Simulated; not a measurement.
Sc on a Ga site in GaN, calculated

Computed with a plane-wave PAW code (scalar-relativistic, PAW set soft_2): PBEsol, no spin polarisation, 420 eV cutoff, k-mesh 2×2×2 shifted by half a step.

The relaxed host crystal (Kohn–Sham gap 1.88 eV):

```
Ga N
1.0
     3.18280    0.00000    0.00000
    -1.59140    2.75639    0.00000
     0.00000    0.00000    5.18520
Ga N
2 2
Direct
  0.66667 0.33333 0.49917
  0.33333 0.66667 0.99917
  0.66667 0.33333 0.87583
  0.33333 0.66667 0.37583
```

Supercell of 36 atoms, rows of the matrix [[-1,1,1],[-1,-2,1],[2,1,1]] times the cell vectors; Sc on a Ga site at (0.667, 0.333, 0.499) in fractions of the cell above. Atoms are relaxed at the host's cell.

Distances from the Sc atom (Å), by shell of the perfect crystal:

| shell | perfect crystal | relaxed, charge 0 |
| --- | --- | --- |
| 4 N | 1.95 | 2.05 (2.04 to 2.06) |
| 12 Ga | 3.18 | 3.20 (3.19 to 3.22) |
| 1 N | 3.23 | 3.19 |

```tsv
charge	gap of the cell on the mesh (eV)	carriers
0	3.35	none in the bands
```

On this mesh the host's own supercell has a gap of 3.24 eV.

Formation energy of the neutral defect: -1.80 eV, taking atoms from and to the elements' standard states (no corrections for gases), so it belongs to those chemical potentials alone.

A negative value doesn't mean that the atoms enter by themselves: with the elements as reservoirs, compounds of them would form first.

Caveats: semilocal functionals make gaps too small, which shifts levels too; small supercell, so energies and levels can be off by tenths of an eV; the atoms kept the symmetry of the start, so a distorted state could lie lower.

Scandium replaces gallium as an isovalent cation: it gives its three valence electrons to the bonds with nitrogen, leaving an essentially empty 3d shell, which fits the absence of carriers in the neutral cell. The larger Sc ion pushes its four nearest N atoms out from 1.95 to about 2.05 Å, while the Ga shell barely moves, so most of the misfit is taken up by the nitrogen cage. The next N along the axis comes slightly closer but, at 3.19 Å, remains far from bonding; the sixfold coordination of rocksalt ScN is not approached here. The negative formation energy probably reflects the strong, polar Sc–N bonds, which outweigh the strain and the loss of Ga–N bonds.

The rise in the mesh gap from 3.24 to 3.35 eV doesn't establish a wider fundamental gap, because the shifted mesh misses the zone centre, where GaN has its band edges. Nor does a single isolated substituent show how the lattice would respond at alloy concentrations.

Timing: 4 of the runs behind this (inputs of 4 to 36 atoms) took 1.8 to 22 s of wall time each, on 8 threads of Arm Neoverse V1. For example: PBEsol single point (36 atoms), 4 s; PBEsol cell relaxation (4 atoms), 4.1 s; PBEsol relaxation (36 atoms), 22 s. Launch command: `dft run input.yaml --threads 8 --pin off --max-ram 16384MiB --backend cpu --events-out ev --progress --plain --runs-dir out`. Each time covers all that its run computed. The machines were shared, so the times are rough. The program was a development build.
